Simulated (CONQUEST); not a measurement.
Runs of CONQUEST 1.3 on BaO. Symmetry: Fm-3m, No. 225, cubic system. Conventional cell: a = 5.500 Å, b = 5.500 Å, c = 5.500 Å, α = 90.00°, β = 90.00°, γ = 90.00°. Ba (site symmetry m-3m) has 6 O at 2.75 Å as nearest neighbours. Around O (site symmetry m-3m) lie 6 Ba at 2.75 Å. 

| level | potentials or basis | cell | gap on the mesh (eV) | pressure (GPa) | largest force (eV/Å) |
| --- | --- | --- | --- | --- | --- |
| PBE | PseudoDojo NC PBE, DZP, multi-site functions of range 6.5 bohr, grid cutoff 150 Ha | atoms moved at random, drawn with an rms of 0.05 Å | 5.33 | 5.6 | 0.11 |
| PBE | PseudoDojo NC PBE, DZP, multi-site functions of range 12 bohr, grid cutoff 150 Ha | atoms moved at random, drawn with an rms of 0.05 Å | 3.49 | 5.2 | 0.09 |
| PBE | PseudoDojo NC PBE, DZP, multi-site functions of range 10 bohr, grid cutoff 150 Ha | atoms moved at random, drawn with an rms of 0.05 Å | 3.64 | 5.3 | 0.10 |
| PBE | PseudoDojo NC PBE, DZP, multi-site functions of range 5 bohr, grid cutoff 150 Ha | atoms moved at random, drawn with an rms of 0.05 Å | 3.87 | -3.9 | 0.15 |
| PBEsol | PseudoDojo NC PBEsol, DZP, grid cutoff 150 Ha | as given | 1.74 | (a) | - |

Alike in all rows: task single point; no spin polarisation; k mesh 7 × 7 × 5; smearing fermi-dirac 0.05 eV.

Question: Fill in the values left out.

Answer: (a) 1.3.

Caveats: spin-orbit coupling is left out, which moves the levels of the heavy elements; the basis of atomic orbitals isn't converged, which shifts pressures, moduli and gaps; multi-site functions contract the basis, which raises the energy a little and makes forces and stress less exact (some runs); the box holds several primitive cells, so bands are folded and the points are those of the box's own zone (some runs); an odd mesh through Γ misses points on the zone boundary, where band edges often lie (some runs); the run breaks the cell's symmetry a little (some runs).

A k mesh can miss the band edges, and the runs leave out spin-orbit coupling on Ba.

Wall times: PBE single point (4 runs), 66 s to 2.1 min each on one thread of AMD EPYC 9R45 (Zen 5); PBEsol single point, 3.5 min on one thread of Intel Xeon Platinum 8259CL (Skylake/Cascade Lake). Launch command: `OMP_NUM_THREADS=1 Conquest`. The times give a sense of scale, and aren't a controlled comparison. The hosts were shared with other jobs.
